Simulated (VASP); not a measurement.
Runs of VASP 6.6.1 on Nb2N. The structure is trigonal, space group P-3m1 (No. 164). The conventional cell has a = 3.157 Å, b = 3.157 Å, c = 4.857 Å, α = 90.00°, β = 90.00°, γ = 120.00°. Around Nb (site symmetry 3m) lie 3 N at 2.18 Å. Around N (site symmetry -3m) lie 6 Nb at 2.18 Å. The cell comes from a database or a generator and needn't be the stable form of this composition.

```csv
level,gap on the mesh (eV),pressure (GPa),relaxed volume (Å³/atom)
RPBE,none,0.0,13.96
RPBE+D4,none,0.0,13.52
RPBE+D3,none,0.0,(a)
RPBE+D3(BJ),none,0.1,11.84
```

Alike in all rows: task relaxation of cell and atoms; potentials or basis VASP PAW PBE potentials, release 64 (Nb_sv, N); no spin polarisation; cell relaxed; k mesh 10 × 10 × 6; cutoff (eV) 600; smearing fermi-dirac 0.05 eV.

Q: Estimate the missing entries.

A: (a) 13.49.

Caveats: the PAW data sets were made with another functional, which shifts forces and pressure a little; pairwise dispersion overbinds metals, which lowers pressure and volume (some runs); the volume moved by over 15 % at a fixed basis, so the end points are rough (some runs).

A k mesh can miss the band edges, and the runs leave out spin-orbit coupling on Nb.

A gap of «none» marks a metal or a gap under the smearing width.

Wall time of the runs with 3 atoms in the input: RPBE+D3 cell relaxation, 4.7 min; RPBE cell relaxation, 5.7 min; RPBE+D4 cell relaxation, 12 min; RPBE+D3(BJ) cell relaxation, 16 min. They ran on one MPI rank of Intel Xeon Platinum 8488C (Sapphire Rapids). Launch command: `mpirun -np 1 vasp_std > vasp.out`. This isn't a like-for-like benchmark. The hosts were shared, so the times are rough.
